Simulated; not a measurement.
Level of theory: DFT PBE, scalar-relativistic, plane waves, PAW. Settings: cutoff 420 eV, Γ-centred meshes spaced at most about 0.3 Å⁻¹, and about 0.25 Å⁻¹ or finer for metals (2π included), Gaussian smearing. Spin is collinear in cells that carry moments; the others ran without spin or lost their moments.

Each guess is relaxed in cell and atoms at zero pressure, on a coarse mesh first where it starts far from rest and then on a converged one. The steps can't lower the symmetry of the start, but it can rise. Energies are static (0 K, no zero-point motion).

Two unrelaxed guesses for Te3Mo2S:

A. (collinear spin from parallel moments)

```cif
data_structure
_symmetry_space_group_name_H-M 'P4/mmm'
_symmetry_Int_Tables_number 123
_cell_length_a 4.3270
_cell_length_b 4.3270
_cell_length_c 10.3580
_cell_angle_alpha 90.000
_cell_angle_beta 90.000
_cell_angle_gamma 90.000
_cell_volume 193.93
loop_
_atom_site_label
_atom_site_type_symbol
_atom_site_symmetry_multiplicity
_atom_site_Wyckoff_symbol
_atom_site_fract_x
_atom_site_fract_y
_atom_site_fract_z
_atom_site_occupancy
Te1 Te 2 h 0.50000 0.50000 0.73923 1
Te2 Te 1 d 0.50000 0.50000 0.50000 1
Mo1 Mo 1 a 0.00000 0.00000 0.00000 1
Mo2 Mo 1 b 0.00000 0.00000 0.50000 1
S1 S 1 c 0.50000 0.50000 0.00000 1
```

B. (collinear spin from parallel moments)

```cif
data_structure
_symmetry_space_group_name_H-M 'P6/mmm'
_symmetry_Int_Tables_number 191
_cell_length_a 5.7280
_cell_length_b 5.7280
_cell_length_c 6.3682
_cell_angle_alpha 90.000
_cell_angle_beta 90.000
_cell_angle_gamma 120.000
_cell_volume 180.95
loop_
_atom_site_label
_atom_site_type_symbol
_atom_site_symmetry_multiplicity
_atom_site_Wyckoff_symbol
_atom_site_fract_x
_atom_site_fract_y
_atom_site_fract_z
_atom_site_occupancy
Te1 Te 2 d 0.33333 0.66667 0.50000 1
Te2 Te 1 a 0.00000 0.00000 0.00000 1
Mo1 Mo 2 c 0.33333 0.66667 0.00000 1
S1 S 1 b 0.00000 0.00000 0.50000 1
```

Question: Which guess leads to the lower structure, and by how much?

Answer: B ends lower, by 0.38 eV/atom. A: P4/mmm at 32.3 Å³/atom → P4/mmm at 27.9 Å³/atom; B: P6/mmm at 30.2 Å³/atom → P6/mmm at 21.0 Å³/atom. Counting S or Te atoms around Mo (for each partner element, those within 1.25 times its shortest distance or 1.15 times the sum of covalent radii, where it is the nearest in units of that sum or under 1.3), the end of A has Mo 4 and the end of B has Mo 5. The end of B holds Te–Te nets (shortest 2.92 Å); in the end of A the shortest Te–Te distance is 3.22 Å, near bonding range too. End of A. Conventional cell: a = 3.734 Å, c = 11.986 Å. Te on a site of symmetry 4mm is surrounded by 1 S at 2.77 Å; Mo on its first site has 4 S at 2.64 Å; S has 4 Mo at 2.64 Å and 2 Te at 2.77 Å; 2 more sites not described. End of B. Conventional cell: a = 5.056 Å, c = 5.684 Å. Around Te on a site of symmetry -6m2 lie 2 Mo at 2.84 Å, 3 Te at 2.92 Å and 3 S at 2.92 Å; Mo has 5 Te at 2.84–2.92 Å and 3 Mo at 2.92 Å; S is surrounded by 8 Te at 2.84–2.92 Å; 1 more site not described.

Ends held by symmetry can be saddle points. Neither end is the lowest form computed: that has space group P3m1 (No. 156), is reached from a Materials Project cell and lies 0.94 eV/atom below the better end. Even the lowest of the cells shown lies +0.58 eV/atom against the elements. Spin–orbit coupling, which can matter for Te, is left out. Another magnetic order may lie lower. Some structure types and database cells were kept out of the candidates from the start, so a known form may be missing.
